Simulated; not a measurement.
## What a strained LiNbO3 layer does to its nuclei

Cell: an entry of the Crystallography Open Database (COD), ions relaxed with PBE at fixed cell.

```yaml
crystal:
  lattice:
    - [2.56890, 1.48316, 4.49957]
    - [-2.56890, 1.48316, 4.49957]
    - [0.00000, -2.96631, 4.49957]
  atoms:
    - { symbol: Li, position: [0.75000, 0.75000, 0.75000] }
    - { symbol: Li, position: [0.25000, 0.25000, 0.25000] }
    - { symbol: Nb, position: [0.50000, 0.50000, 0.50000] }
    - { symbol: Nb, position: [0.00000, 0.00000, 0.00000] }
    - { symbol: O, position: [0.62152, 0.87848, 0.25000] }
    - { symbol: O, position: [0.25000, 0.62152, 0.87848] }
    - { symbol: O, position: [0.87848, 0.25000, 0.62152] }
    - { symbol: O, position: [0.75000, 0.37848, 0.12152] }
    - { symbol: O, position: [0.37848, 0.12152, 0.75000] }
    - { symbol: O, position: [0.12152, 0.75000, 0.37848] }
```

Sites (sets of like atoms) are named by element and the number of their first atom in this list.

Method: Kohn–Sham DFT, PBE, plane waves and PAW, scalar-relativistic, 420 eV cutoff, Γ-centred 7×7×7 k-points, Fermi–Dirac smearing 0.02 eV.

The cell is stretched along z (the third Cartesian axis of the run's cell), x and y held, and the ions relax again each time.

2 of the 3 sets of like atoms are followed.

| strain along z (%) | Nb: V along z (10²¹ V/m²) | O: V along z (10²¹ V/m²) |
| --- | --- | --- |
| -3 | 2.64 | 0.04 |
| -2 | 1.82 | 0.07 |
| -1 | 1.01 | 0.11 |
| 0 | 0.22 | 0.14 |
| +1 | -0.55 | 0.18 |
| +2 | -1.31 | 0.22 |
| +3 | ? | ? |

Question: Estimate the row at +3 % from the others.

Answer: Nb: -2.05; O: 0.27. Worked for Nb: a straight line through the other 6 rows has a slope of -0.789 × 10²¹ V/m² per per cent of strain and gives -2.13 at +3 %, against -2.05 from the run, so the response is nearly linear here. For ⁹³Nb that is 6.1 MHz of C_Q per per cent. Worked for O: a straight line through the other 6 rows has a slope of 0.035 × 10²¹ V/m² per per cent of strain and gives 0.25 at +3 %, against 0.27 from the run; over all rows the step per per cent runs from 0.030 at the compressed end to 0.046 at the stretched end.

At this cell the PBE pressure is 9 GPa, so with PBE the cell would grow if it were relaxed. This high-symmetry form of LiNbO3 is unstable when cold, to polar shifts of Li and Nb. The symmetry of the cell holds that distortion back, wholly or in part, and it would change the field gradients, the more the larger the distortion. Without spin–orbit coupling (the program notes it for Nb) the gradients can shift by some per cent, and by up to a factor of two, as the program warns.

Timing: 7 timed runs behind this (inputs of 10 atoms) took 8.9 to 13 s of wall time each (median 9.4 s), on 4 threads of Arm Neoverse V1. Launch command: `dft run input.yaml --threads 4 --pin off --max-ram 8192MiB --backend cpu --events-out ev --progress --plain --runs-dir out`. The hosts were shared, so the times are rough. The program was a development build.
